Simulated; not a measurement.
# What a change of settings does to a run on ZnCu

The cell is COD entry 9008814, as deposited and not checked against the literature; nothing was relaxed. The listed cell was then made from it by scaling, straining or moving an atom.

First run: DFT, PBE, all-electron LAPW, scalar-relativistic.

Command: `dft run input.yaml --threads 1 --pin off --max-ram 2048MiB --backend cpu --events-out ev --progress --plain --runs-dir out` The run took 32 s on 1 thread of Intel(R) Xeon(R) Platinum 8259CL CPU @ 2.50GHz (Skylake/Cascade Lake), with other jobs on the host.

```yaml
crystal:
  lattice:
    - [2.9252343038, 0.0, 0.0]
    - [0.0, 2.9252343038, 0.0]
    - [0.0, 0.0, 2.9252343038]
  atoms:
    - { symbol: Zn, position: [0.5, 0.5, 0.5] }
    - { symbol: Cu, position: [0.0, 0.0, 0.0] }
kpoints:
  mp_grid: { grid: [14, 14, 14] }
scf:
  occupations: { method: fermi_dirac, width: 0.05 }
hamiltonian:
  xc: pbe
  pseudopotentials: { kind: all_electron, lapw: { basis_error: 0.0005 } }
output:
  forces: true
  stress: true
  eigenvalues: true
```

Result: converged; pressure 4.92 GPa; 10 SCF iterations.

The input is then changed:

```diff
@@ -10,5 +10,6 @@
   mp_grid: { grid: [14, 14, 14] }
 scf:
-  occupations: { method: fermi_dirac, width: 0.05 }
+  occupations: { method: cold, width: 0.2 }
+  convergence: { dr2_threshold: 1.0e-06 }
 hamiltonian:
   xc: pbe
```

Question: Predict the outcome of the changed run.

Answer: It converged; energy at zero smearing +0.1 meV/atom from the first run; pressure 4.92 GPa; 9 SCF iterations.
